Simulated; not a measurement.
TiPt: the change of pressure with volume scale

All results are calculated. Periodic Kohn-Sham DFT of a crystal at fixed atoms, scaled to volume_scale times the given cell; pressure positive in compression, energy less spherical unpolarised free atoms, largest_vzz the field gradient of largest size among the nuclei.

The cell before it is scaled or strained (space group Pm-3m, No. 221):
```
TiPt
1.0
      3.1920     0.0000     0.0000
      0.0000     3.1920     0.0000
      0.0000     0.0000     3.1920
Ti Pt
1 1
Direct
  0.50000 0.50000 0.50000
  0.00000 0.00000 0.00000
```

Settings of every row: method frozen-core PAW; functional PBE; relativity scalar; k mesh 10x10x10; filling fermi-dirac; smearing width 0.05 eV; wave cutoff 420 eV; paw set soft_2.

Atom start moment: 0 on all atoms.

Limits: no spin-orbit coupling on heavy atoms.

| row | volume scale | V (Å³/atom) | pressure (GPa) |
| --- | --- | --- | --- |
| 1 | 0.95 | 15.448 | 8.143 |
| 2 | 0.96 | 15.611 | 5.897 |
| 3 | 0.975 | 15.855 | 2.752 |
| 4 | 0.98 | 15.936 | 1.761 |
| 5 | 1.02 | 16.587 | -5.24 |
| 6 | 1.025 | 16.668 | -6.01 |
| 7 | 1.04 | 16.912 | ? |
| 8 | 1.05 | 17.074 | -9.544 |

Question: what pressure should row 7 give?

Worked fit of pressure. Take u = (V_r/V)^(2/3) − 1 with V_r = 15.936 Å³ an atom, which is twice the finite (Eulerian) strain; such expansions in the strain, on which the Birch-Murnaghan equation of state is built, carry the rest volume and the bulk modulus. The shown rows have u = 0.02095, 0.01383, 0.0034, 0, -0.02634, -0.0295, -0.04494. Least squares give pressure = 1.7648 + 287.107 × u + 818.17 × u² + 643 × u³ GPa; a parabola predicts inner rows, each left out in turn, worse (root mean square 0.0086 against 0.0042 GPa). The rows lie off it by -0.002, 0.003, 0.002, -0.004, 0.002, -0.001, 0.000. The pressure vanishes at u = -0.0063, or V = 16.09 Å³ an atom, and there the bulk modulus at fixed shape and fractions is B = −V dP/dV = (2/3)(1 + u) dP/du = 183 GPa. The withheld row has u = -0.03885, so the fit gives 1.7648 + 287.107 × (-0.03885) + 818.17 × (-0.03885)² + 643 × (-0.03885)³ = -8.192 GPa.

The calculation gave -8.19 GPa. The fit lies 0.002 GPa (0.011 % of the column's range) below it; its largest miss of a shown row is 0.004 GPa.

Timing: 8 timed runs behind this (inputs of 2 atoms) needed 3 to 4.6 s of wall time each (median 4 s), on one thread (processor not recorded). The program was a development build.
